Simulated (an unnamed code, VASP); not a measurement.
**CoO in two plane-wave programs**

Aim: how closely do two programs agree when they are given the same cell, functional and k mesh? The cell is taken from a series of runs on this material, whose earlier steps may have relaxed, scaled, displaced or heated it; both programs get it as it stands.

Method: plane waves, with VASP 6.6.1 beside it; PBE, DFT+U, in the unnamed code.

## 1. The structure

Symmetry: R-3m, No. 166, trigonal system. The conventional cell has a = 3.011 Å, b = 3.011 Å, c = 7.320 Å, α = 90.00°, β = 90.00°, γ = 120.00°. Nearest to Co lie 6 O at 2.12 Å. O has 6 Co at 2.12 Å nearest. Farther neighbours and most contacts between anions are not listed.

Coordinates:

```cif
data_structure
_symmetry_space_group_name_H-M 'P 1'
_symmetry_Int_Tables_number 1
_cell_length_a 2.9959
_cell_length_b 2.9959
_cell_length_c 2.9959
_cell_angle_alpha 60.333
_cell_angle_beta 60.333
_cell_angle_gamma 60.333
_cell_volume 19.16
loop_
_atom_site_label
_atom_site_type_symbol
_atom_site_fract_x
_atom_site_fract_y
_atom_site_fract_z
_atom_site_occupancy
Co1 Co 0.00000 0.00000 0.00000 1
O2 O 0.50000 0.50000 0.50000 1
```

## 2. The unnamed code: single point, PBE, DFT+U

The unnamed code runs on its PAW soft_1 files.

With cell and atoms fixed, the geometry can't cause a difference; cores, projectors, grids and the points listed under the comparison can.

File input.yaml:

```yaml
crystal:
  lattice:
    - [1.5054695445, 0.8691832468, 2.4399269062]
    - [-1.5054695445, 0.8691832468, 2.4399269062]
    - [0.0, -1.7383664936, 2.4399269062]
  atoms:
    - { symbol: Co, position: [0.0, 0.0, 0.0], spin: 3.0 }
    - { symbol: O, position: [0.5, 0.5, 0.5] }
magnetization:
  spin_polarized: true
kpoints:
  mp_grid: { grid: [6, 6, 6] }
hamiltonian:
  xc: pbe
  hubbard:
    projectors: ortho-atomic
    sites: [{ species: Co, l: d, u_eff: 3.5 }]
  pseudopotentials: { kind: paw, paw: { folder: soft_1 } }
scf:
  occupations: { method: fermi_dirac, width: 0.05 }
  max_iter: 120
  convergence: { dr2_threshold: 1.0e-08 }
```

Launch:

```bash
dft run input.yaml --threads 4 --pin off --max-ram 11264MiB --backend cpu --events-out ev --progress --plain --runs-dir out
```

Numbers of over 12 decimals in the logs are rounded to 6 here.

The program printed:

```text
Engine: dft, aarch64-unknown-linux-gnu
Pseudopotentials: kind: paw
Pseudopotential: Co, paw, valence charge 17, recommended cutoff 420 eV (normal), soft_1/Co.paw
Pseudopotential: O, paw, valence charge 6, recommended cutoff 420 eV (normal), soft_1/O.paw
Functional definition: PBE
  parameter kappa = 0.804
  parameter beta = 0.066725
  exchange = pbe_x(kappa = kappa, mu = beta*pi^2/3)
  correlation = pbe_c(beta = beta)
Crystal: 2 atoms, lattice volume = 19.156 Å³
Basis set: ecut = 420 eV, 339 PW (Γ)
Bands: 17, of which v1, the nominal top of the filled ones, is band 12 counted from 1 (11 counted from 0)
Symmetry: 12 space group operations
Space group: R-3m (ITA 166), of the structure as read, at distance tolerance 2.7e-5 Å
Magnetic group: BNS 166.97 (UNI 1327), of the structure as read, at distance tolerance 2.7e-5 Å
k-points: 32 of 216
Non-local potential: Co, projectors of the file, l = 0: 3, l = 1: 2, l = 2: 3, l = 3: 1
Non-local potential: O, projectors of the file, l = 0: 2, l = 1: 2, l = 2: 1
PAW form: soft (Blöchl's): semilocal exchange-correlation on the pseudo side does not see the compensation charge
PAW one-centre angular grid: Co, 590 points (default); XC on 64 Gauss nodes
PAW one-centre angular grid: O, 110 points (default); XC on 64 Gauss nodes
Initial density: superposition of atomic densities (chi_scale 0.1, normalization cell, long waves kept (reshape's long-wave potential 0.00 eV rms))
Starting moments: Σ|m| = 3 μB on 1 of 2 sites
Initial wavefunctions: pseudopotential atomic-orbital guess
Functional: x = pbe(κ = 0.804, μ = 0.219515), c = pbe(β = 0.066725)
SCF iter   1: F=—  HF=-5691.710401 eV  |F-HF|=—  |Δ(HF+E_count)|=         —  Δρ=3.42e-1 (↑9.65e-2 ↓3.42e-1)  dr2=2.67e1  dr2_m=3.36e0  M=1.735 μB ∫|m|=1.735 μB  β_m=0.30  ethr=3.10e-3  ⟨swp⟩=5.1  Hψ=4866  notcnv=0
preconditioner: auto → none  [metal: Δε(μ)=0.035 eV  Ē_g=14.753 eV  σ=0.050 eV  W_gap=0.17  n_scr=8 (ndim 8)  ℏωp=32.9 eV  f_vac=0.000  D(μ)=4.05/eV (n_scr^D=64)  sad-step TF]
SCF iter   2: F=—  HF=-5690.122891 eV  |F-HF|=—  |Δ(HF+E_count)|=    1.59e0  Δρ=7.79e-2 (↑6.03e-2 ↓7.79e-2)  dr2=1.09e0  dr2_m=4.29e-1  M=3.000 μB ∫|m|=3.001 μB  β_m=1.00  ethr=3.10e-3  ⟨swp⟩=3.0  Hψ=2953  notcnv=0  defer=29
SCF iter   3: F=—  HF=-5690.003105 eV  |F-HF|=—  |Δ(HF+E_count)|=   1.20e-1  Δρ=2.51e-2 (↑2.51e-2 ↓1.93e-2)  dr2=1.66e-1  dr2_m=7.43e-3  M=2.999 μB ∫|m|=3.008 μB  β_m=0.30  ethr=3.10e-3  ⟨swp⟩=3.0  Hψ=2531  notcnv=0  defer=26
SCF iter   4: F=—  HF=-5690.236457 eV  |F-HF|=—  |Δ(HF+E_count)|=   2.33e-1  Δρ=2.83e-2 (↑1.10e-2 ↓2.83e-2)  dr2=1.38e-1  dr2_m=3.37e-2  M=2.848 μB ∫|m|=2.857 μB  β_m=0.30  ethr=7.20e-4  ⟨swp⟩=2.9  Hψ=2280  notcnv=0  defer=30
Mixer restart at iter 4: flushing history
spin-set hold released at iteration 4 (site moments contracting): the magnetisation degrees of freedom join the quasi-Newton model from the next iteration; the mixer history was flushed
SCF iter   5: F=—  HF=-5690.371548 eV  |F-HF|=—  |Δ(HF+E_count)|=   1.35e-1  Δρ=1.94e-2 (↑1.13e-2 ↓1.94e-2)  dr2=1.15e-1  dr2_m=9.67e-3  M=2.997 μB ∫|m|=3.009 μB  β_m=0.31  ethr=5.99e-4  ⟨swp⟩=2.3  Hψ=1862  notcnv=0  defer=37
SCF iter   6: F=—  HF=-5690.421338 eV  |F-HF|=—  |Δ(HF+E_count)|=   4.98e-2  Δρ=1.34e-2 (↑6.75e-3 ↓1.34e-2)  dr2=2.49e-2  dr2_m=9.19e-3  M=2.866 μB ∫|m|=2.878 μB  β_m=0.29  ethr=5.02e-4  ⟨swp⟩=2.2  Hψ=1769  notcnv=0  defer=39
SCF iter   7: F=—  HF=-5690.499002 eV  |F-HF|=—  |Δ(HF+E_count)|=   7.77e-2  Δρ=1.27e-2 (↑7.64e-3 ↓1.27e-2)  dr2=1.59e-2  dr2_m=1.27e-2  M=2.816 μB ∫|m|=2.832 μB  β_m=0.69  ethr=1.08e-4  ⟨swp⟩=1.9  Hψ=1434  notcnv=0  defer=39
SCF iter   8: F=—  HF=-5690.556570 eV  |F-HF|=—  |Δ(HF+E_count)|=   5.76e-2  Δρ=2.03e-2 (↑8.87e-3 ↓2.03e-2)  dr2=3.82e-2  dr2_m=2.63e-2  M=2.732 μB ∫|m|=2.750 μB  β_m=0.58  ethr=6.90e-5  ⟨swp⟩=2.1  Hψ=1410  notcnv=0  defer=39  recentre
SCF iter   9: F=—  HF=-5690.570249 eV  |F-HF|=—  |Δ(HF+E_count)|=   1.37e-2  Δρ=1.59e-2 (↑6.74e-3 ↓1.59e-2)  dr2=1.17e-2  dr2_m=1.52e-2  M=2.821 μB ∫|m|=2.838 μB  β_m=0.92  ethr=6.90e-5  ⟨swp⟩=2.1  Hψ=1785  notcnv=0  defer=42
[...]
SCF 1 converged in 22 iterations: F = -5690.525672 eV  dr2 = 6.18e-9
  greatest PAW one-centre occupation: 1.003 electrons in one spin orbital (limit 2), on the Co atom at site 0 (counted from 0), in its partial waves of l = 1
Following the negative reading down, search 1: the free energy F (with its fill's electron-count term) along its direction. At the converged state itself: F - F(close) = +3.365e-11 eV
  point 1 (+, 4.0e-4 eV away): F - F(close) = -2.034e-3 eV
  point 2 (+, 1.6e-3 eV away): F - F(close) = -7.644e-3 eV
  point 3 (+, 6.4e-3 eV away): F - F(close) = -2.627e-2 eV
  point 4 (+, 2.6e-2 eV away): F - F(close) = -7.035e-2 eV
  point 5 (+, 1.0e-1 eV away): F - F(close) = -1.161e-1 eV
  point 6 (+, 4.1e-1 eV away): F - F(close) = -1.402e-1 eV
  point 7 (+, 1.6e0 eV away): F - F(close) = -1.358e-1 eV
  point 8 (-, 2.6e-2 eV away): F - F(close) = -1.641e-1 eV
  point 9 (-, 1.0e-1 eV away): F - F(close) = -4.188e-1 eV
  point 10 (-, 4.1e-1 eV away): F - F(close) = -5.976e-1 eV
  point 11 (-, 1.6e0 eV away): F - F(close) = -6.519e-1 eV
  point 12 (-, 6.6e0 eV away): F - F(close) = -5.062e-1 eV
Initial density: handed on by an earlier stage of this run
Starting moments: Σ|m| = 3 μB on 1 of 2 sites; this step starts from the density that it was given
Initial wavefunctions: those handed on with the density
[...]
preconditioner: auto → none  [insulator: Δε(μ)=0.118 eV  Ē_g=14.862 eV  σ=0.050 eV  W_gap=0.50  n_scr=8 (ndim 8)  ℏωp=32.9 eV  f_vac=0.000  D(μ)=0.23/eV (n_scr^D=0)  ε∞_Penn≈5.9]
[...]
SCF iter   6: F=—  HF=-5691.359805 eV  |F-HF|=—  |Δ(HF+E_count)|=   9.68e-5  Δρ=1.29e-3 (↑3.00e-4 ↓1.29e-3)  dr2=1.47e-4  dr2_m=9.36e-5  M=3.000 μB ∫|m|=3.009 μB  β_m=0.73  ethr=8.12e-6  ⟨swp⟩=1.8  Hψ=1475  notcnv=0  defer=54
SCF iter   7: F=—  HF=-5691.359889 eV  |F-HF|=—  |Δ(HF+E_count)|=   8.43e-5  Δρ=2.57e-4 (↑5.77e-5 ↓2.57e-4)  dr2=1.22e-5  dr2_m=2.83e-6  M=3.000 μB ∫|m|=3.009 μB  β_m=0.86  ethr=6.38e-7  ⟨swp⟩=2.2  Hψ=1549  notcnv=0  defer=53
SCF iter   8: F=—  HF=-5691.359888 eV  |F-HF|=—  |Δ(HF+E_count)|=   1.07e-6  Δρ=6.61e-5 (↑2.53e-5 ↓6.61e-5)  dr2=8.51e-7  dr2_m=2.22e-7  M=3.000 μB ∫|m|=3.009 μB  β_m=0.93  ethr=5.31e-8  ⟨swp⟩=1.8  Hψ=1237  notcnv=0  defer=53
SCF iter   9: F=—  HF=-5691.359888 eV  |F-HF|=—  |Δ(HF+E_count)|=   1.24e-7  Δρ=1.74e-5 (↑3.29e-6 ↓1.74e-5)  dr2=4.71e-8  dr2_m=1.65e-8  M=3.000 μB ∫|m|=3.009 μB  β_m=0.97  ethr=3.70e-9  ⟨swp⟩=2.1  Hψ=1355  notcnv=0  defer=53
SCF iter  10: F=-5691.359888 eV  HF=-5691.359888 eV  |F-HF|=1.20e-10  |Δ(HF+E_count)|=   3.73e-9  Δρ=9.19e-7 (↑2.48e-7 ↓9.19e-7)  dr2=1.66e-10  dr2_m=2.73e-11  M=3.000 μB ∫|m|=3.009 μB  ethr=4.35e-11  ⟨swp⟩=5.0  Hψ=3111  notcnv=0
SCF 2 converged in 10 iterations: F = -5691.359888 eV  dr2 = 1.66e-10
The result is that of the SCF that stage 1 started: 0.83 eV lower in free energy than the state whose close was followed first; 22 iterations were spent on what was left
Symmetry: 4 space group operations
k-points: 68 of 216
Initial density: read from a saved state, or passed on in memory by an earlier SCF of this step, an earlier step, the calling program or the single point that the run made first
Initial wavefunctions: those read from a saved state, or passed on in memory by an earlier step or the calling program
iter 1 solved again at ethr=1.00e-12 eV; its pass at ethr=4.35e-6 eV (dr2=1.65e-10 eV) is discarded
SCF iter   1: F=—  HF=-5691.359888 eV  |F-HF|=—  |Δ(HF+E_count)|=         —  Δρ=9.10e-7 (↑2.55e-7 ↓9.10e-7)  dr2=1.63e-10  dr2_m=2.65e-11  M=3.000 μB ∫|m|=3.009 μB  ethr=1.00e-12  ⟨swp⟩=1.0  Hψ=13979  notcnv=0
preconditioner: auto → none  [insulator: Δε(μ)=1.335 eV  Ē_g=14.943 eV  σ=0.050 eV  W_gap=1.00  n_scr=8 (ndim 8)  ℏωp=32.9 eV  f_vac=0.000  D(μ)=0.00/eV (n_scr^D=0)  ε∞_Penn≈5.8]
SCF iter   2: F=—  HF=-5691.359887 eV  |F-HF|=—  |Δ(HF+E_count)|=   6.43e-7  Δρ=5.35e-5 (↑4.35e-5 ↓5.35e-5)  dr2=8.24e-7  dr2_m=5.41e-8  M=3.000 μB ∫|m|=3.009 μB  ethr=4.35e-6  ⟨swp⟩=1.6  Hψ=11227  notcnv=0
SCF iter   3: F=—  HF=-5691.359888 eV  |F-HF|=—  |Δ(HF+E_count)|=   6.52e-7  Δρ=9.18e-6 (↑7.58e-6 ↓9.18e-6)  dr2=3.37e-8  dr2_m=4.39e-10  M=3.000 μB ∫|m|=3.009 μB  ethr=6.51e-9  ⟨swp⟩=1.5  Hψ=5983  notcnv=0
SCF iter   4: F=-5691.359888 eV  HF=-5691.359888 eV  |F-HF|=2.95e-10  |Δ(HF+E_count)|=   8.68e-9  Δρ=9.83e-7 (↑9.15e-7 ↓9.83e-7)  dr2=3.45e-10  dr2_m=1.24e-11  M=3.000 μB ∫|m|=3.009 μB  ethr=4.35e-11  ⟨swp⟩=1.0  Hψ=5169  notcnv=0
an SCF along what the orbitals of the run's state read of its open shells (or to have them read: on a GPU, or by another smearing), with 8 of the crystal's symmetry operations given up (68 k-points in place of 32), reached no lower state that the run goes on to. This is no proof of a minimum
SCF converged after 10 iterations
Magnetization: 3.0000 μB (13.0000 up, 10.0000 down)
Absolute magnetization: 3.0059 μB (∫|ρ↑−ρ↓|, with the PAW one-centre terms)
Spin contamination: 0.0032 ħ² per cell (⟨S²⟩ above its minimum at these occupations)
Per-site moments (μB) at R_I (Å): [(2.598339, 0.876039), (0.229202, 0.876039)]
Free energy (F): -5691.359888 eV
Harris-Foulkes:  -5691.359888 eV  (|F-HF|=1.20e-10)
Internal energy: -5691.359888 eV  (E = F + TS)
E sigma→0 (E₀):  -5691.359888 eV
Entropy (-TS):   -0.000000 eV (-0.000 meV/atom)
Fermi energy:    14.361625 eV
--- Per-component energies (eV) ---
  E_band       = -314.477982
  E_kinetic    = 455.213682
  E_local      = -3235.044503  (includes V_loc(G=0)·N_el)
  E_nonlocal   = 493.696435
  E_hartree    = 1396.050098
  E_xc         = -160.951965
  E_vxc        = -206.207966  (∫ρ·V_xc dr)
  E_hubbard    = 0.545803  (on-site DFT+U / exact-exchange correction)
  E_vhub       = -11.656909  (the Hubbard potential's part of the band-sum identity)
  E_paw        = -1738.185912  (= ΣΔE_a)
  E_vpaw       = -602.579127  (= ΣTr[D̂ρ^β])
  E_aug_tail   = 0.000751  (compensation charges beyond the density's cutoff)
  E_ewald      = -2902.684276
  E_smearing   = -0.000000  (= −TS)
  E_closure    = -0.000000  (closes the sum)
  Σ components = -5691.359888   (vs F -5691.359888, Δ=0.00e0)
--- Band table (eV; the first three rows and the last of 64) ---
  k-point 0 ↑: bands = [... 8 lower, 9.3833, 9.3833, 11.2320, 11.2437, 11.2437, 15.0598, 30.6924, 31.9496, ... 1 higher]
  k-point 1 ↑: bands = [... 8 lower, 8.7469, 9.4787, 10.6106, 11.9999, 12.0673, 16.7077, 27.3140, 30.8394, ... 1 higher]
  k-point 2 ↑: bands = [... 8 lower, 8.8093, 9.8424, 10.8019, 13.0864, 13.1900, 18.6783, 24.2943, 28.4214, ... 1 higher]
  k-point 31 ↓: bands = [... 8 lower, 11.8244, 11.8244, 16.1173, 17.8501, 17.8501, 19.4115, 24.5002, 27.8656, ... 1 higher]
Occupation matrices written to <dir>
```

The job ended after 5.1 s (4 threads of Arm Neoverse V2, shared host; peak memory 0.38 GiB).

(Continued in part 2 of 2.)

[Lines on the potential files, build, host, timing and source positions are cut from VASP's logs without a mark.]

[Logs are printed without paths, hosts, clocks, repeated set-up lines and the standing remarks that a program may print on its own settings, such as how far it seeks lower states.]

[Hosts, paths, dates, database ids (printed as entryN), source tags and the programs' standing remarks are cut or masked in the printed files.]

[VASP runs that did not converge can be left out without a line of their own.]
